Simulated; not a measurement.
# TiSe2 under changes of volume

One of the cells (21.671 Å³/atom); the others are scaled copies at fixed shape and fractional positions:

```
Se Ti
1.0
     3.53600    0.00000    0.00000
    -1.76800    3.06227    0.00000
     0.00000    0.00000    6.00400
Se Ti
2 1
Direct
  0.66667 0.33333 0.74480
  0.33333 0.66667 0.25520
  0.00000 0.00000 0.00000
```

- Program: an electronic-structure code
- Functional: exchange-only PBE
- Potentials or basis: built-in PAW
- Cutoff: 420 eV (not typed: the program's choice for these potentials)
- k mesh: 9 × 9 × 5
- Occupations: fermi-dirac, width 0.05 eV
- Spin: no spin polarisation

| volume (Å³/atom) | energy over the lowest point (meV/atom) | pressure (GPa) | largest force (eV/Å) |
| --- | --- | --- | --- |
| 20.371 | 220.41 | 20.7 | 1.318 |
| 20.804 | 168.20 | 18.0 | 1.071 |
| 21.237 | ? | ? | ? |
| 21.671 | 84.05 | 13.3 | 0.628 |
| 22.104 | 50.91 | 11.3 | 0.428 |
| 22.538 | 23.05 | 9.4 | 0.243 |
| 22.971 | 0.00 | 7.7 | 0.069 |

What does the run at 21.237 Å³/atom give?

Energy over the lowest point 122.95 meV/atom; pressure 15.5 GPa; largest force 0.842 eV/Å.

Worked out: A Birch-Murnaghan fit of order 3 (a polynomial in V^(-2/3)) to the other rows has no minimum within the range. It gives 122.99 meV/atom at 21.237 Å³/atom, against the run's 122.95, and -dE/dV = 15.5 GPa, against 15.5.

Energies are extrapolated to zero smearing.

Caveats: the PAW data sets come from PBE, with cores solved anew for the run's functional, which leaves a small shift of forces and pressure; forces of over 1 eV/Å show positions far from the minimum, so gaps and moduli don't describe the material at rest (some runs).

Timing: 7 timed runs behind this (inputs of 3 atoms) took 2.4 to 3.4 s of wall time each (median 2.7 s), on 2 threads of Arm Neoverse V1. Launch command: `dft run input.yaml --threads 2 --pin off --max-ram 5120MiB --backend cpu --events-out ev --progress --plain --runs-dir out`. The hosts were shared with other jobs. The program was a development build.
